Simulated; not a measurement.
Runs of the program on Pb. The structure is monoclinic, space group C2/m (No. 12). Conventional cell: a = 6.077 Å, b = 3.501 Å, c = 6.452 Å, α = 90.00°, β = 109.14°, γ = 90.00°. Pb (site symmetry m) has 10 Pb at 3.34 to 3.51 Å as nearest neighbours. This isn't the form of Pb at room conditions, which is fcc.

```csv
task,level,cutoff (eV),pressure (GPa),V0 of scaled cells (Å³/atom),B0 (GPa),largest force (eV/Å)
band structure,LDA,175,-3.2,-,-,(b)
band structure,PBEsol,174,(c),-,-,0.14
equation of state,r2SCAN,-,-,32.14,43,-
equation of state,PBEsol,-,-,(a),46,-
```

Alike in all rows: potentials or basis all-electron LAPW, scalar-relativistic; no spin polarisation; cell as given; k mesh 9 × 9 × 5; smearing fermi-dirac 0.05 eV; basis error allowed 0.001 eV/atom.

Task: Fill in the values left out.

Result: (a) 31.05; (b) 0.18; (c) -1.8.

Caveats: the cell was scaled at fixed shape and fractional positions, which overstates the stiffness of a crystal with free parameters, most of all of layers and chains (some runs).

Runs at the PBE level aren't shown here.

Timing: 4 timed runs behind this (inputs of 2 atoms) took 28 s to 3.5 min of wall time each, on one thread of AMD EPYC 7R43 (Zen 3) or Intel Xeon Platinum 8488C (Sapphire Rapids). The hosts were shared with other jobs. The program was a development build.
